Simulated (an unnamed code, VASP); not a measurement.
## AlP in VASP and in the unnamed code

File run.py:

```python
from ase.calculators.vasp import Vasp
from ase.dft.bandgap import bandgap
from ase.spacegroup import crystal

atoms = crystal(
    ['P', 'Al'],
    basis=[[0.25, 0.25, 0.25], [0.0, 0.0, 0.0]],
    spacegroup=216,
    setting=1,
    cellpar=[5.451, 5.451, 5.451, 90.0, 90.0, 90.0],
    primitive_cell=True,
)
calc = Vasp(
    directory='calc',
    xc='lda',
    pp='LDA',
    setups='minimal',
    prec='Accurate',
    encut=500,
    ediff=1e-07,
    ismear=0,
    sigma=0.02,
    lreal=False,
    lasph=True,
    nelm=80,
    algo='Fast',
    isif=2,
    lwave=False,
    lcharg=False,
    kpts=[8, 8, 8],
    gamma=True,
)
atoms.calc = calc

print('energy (eV):', atoms.get_potential_energy())
print('free energy (eV):', atoms.get_potential_energy(force_consistent=True))
print('forces (eV/A):')
print(atoms.get_forces())
print('stress (eV/A^3, Voigt):', atoms.get_stress())
print('Fermi level (eV):', calc.get_fermi_level())
gap, top, bottom = bandgap(calc)
print('band gap (eV):', gap, 'from (spin, k, band)', top, 'to', bottom)
```

input.yaml

```yaml
crystal:
  lattice:
    - [0.0, 2.7255, 2.7255]
    - [2.7255, 0.0, 2.7255]
    - [2.7255, 2.7255, 0.0]
  atoms:
    - { symbol: P, position: [0.75, 0.75, 0.75] }
    - { symbol: Al, position: [0.0, 0.0, 0.0] }
hamiltonian:
  xc: lda
  pseudopotentials: { kind: paw }
kpoints:
  mp_grid: { grid: [8, 8, 8] }
scf:
  occupations: { method: gaussian, width: 0.02 }
output:
  forces: true
  stress: true
  eigenvalues: true
  write_density: true
  write_potential: true
  elf: true
  volumetric_format: npy
```

Alike in both runs: task single point; functional LDA; k mesh 8 × 8 × 8; occupations gaussian, width 0.02 eV; no spin polarisation.

|  | VASP | unnamed code |
| --- | --- | --- |
| version | VASP 6.6.1 | unnamed code |
| potentials or method | VASP PAW LDA potentials, release 64 (P, Al) | unnamed-code PAW |
| plane-wave cutoff (eV) | 500 | 420 |
| valence electrons in the cell | 8 | 8 |

The unnamed code gave:

| Property | Result |
| --- | --- |
| gap on the k mesh at the Fermi level (eV) | 1.44 |
| least direct gap on the mesh (eV) | 3.15 |
| pressure (GPa) | -0.8 |

Question: What did VASP give for the same quantities?

Answer: gap on the k mesh at the Fermi level (eV): 1.43; least direct gap on the mesh (eV): 3.16; pressure (GPa): -0.8.

Caveats: the PAW data sets come from PBE, with cores solved anew for the run's functional, which leaves a small shift of forces and pressure (unnamed code). A k mesh can miss the band edges.

Run times:

|  | VASP | unnamed code |
| --- | --- | --- |
| wall time | not given | 1.7 s |
| run on | 1 core | 1 thread |
| processor | Intel Xeon Platinum 8488C (Sapphire Rapids) | Intel Xeon at 2.3 GHz |
| launch command | `python run.py` | `dft run input.yaml --threads 1 --pin off --max-ram 3584MiB --backend cpu --events-out ev --progress --plain --runs-dir out` |

Each run was timed once on a host shared with other jobs, which can slow it. A run may also have computed things that aren't shown. The unnamed code was a development build.
